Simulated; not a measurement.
The system is P, a slab with vacuum.

```
CELL_PARAMETERS angstrom
3.28373 0.00000 0.00000
0.00000 34.85703 0.00000
0.00000 0.00000 4.63208
ATOMIC_POSITIONS crystal
P 0.50000 0.97026 0.90785
P 0.50000 0.02974 0.09215
P 0.00000 0.02974 0.40785
P 0.00000 0.97026 0.59215
```

Base run:

* Program: an electronic-structure code
* Functional: PBEsol
* Potentials or basis: all-electron LAPW, scalar-relativistic
* Cutoff: 224 eV
* Density cutoff: 894 eV
* Basis error allowed: 0.002 eV/atom
* k mesh: 8 × 1 × 6
* Occupations: fermi-dirac, width 0.05 eV
* Spin: no spin polarisation

Its results: band gap on the k mesh 0.89 eV, direct; largest force 0.269 eV/Å.

Problem. The run is repeated on the same cell with these changes: functional from PBEsol to r2SCAN. What comes out?

Solution. Band gap on the k mesh 1.11 eV, direct; largest force 0.104 eV/Å.

r2SCAN gives the wider gap, since meta-GGAs in the generalised Kohn-Sham scheme recover part of the derivative discontinuity.

Not every run made on this cell is shown here.

Wall time of the runs with 4 atoms in the input: PBEsol band structure, 48 s; r2SCAN band structure, 53 s. They ran on 2 threads of Intel Xeon Platinum 8375C (Ice Lake). The times give a sense of scale, and aren't a controlled comparison. The hosts were shared with other jobs. The program was a development build.
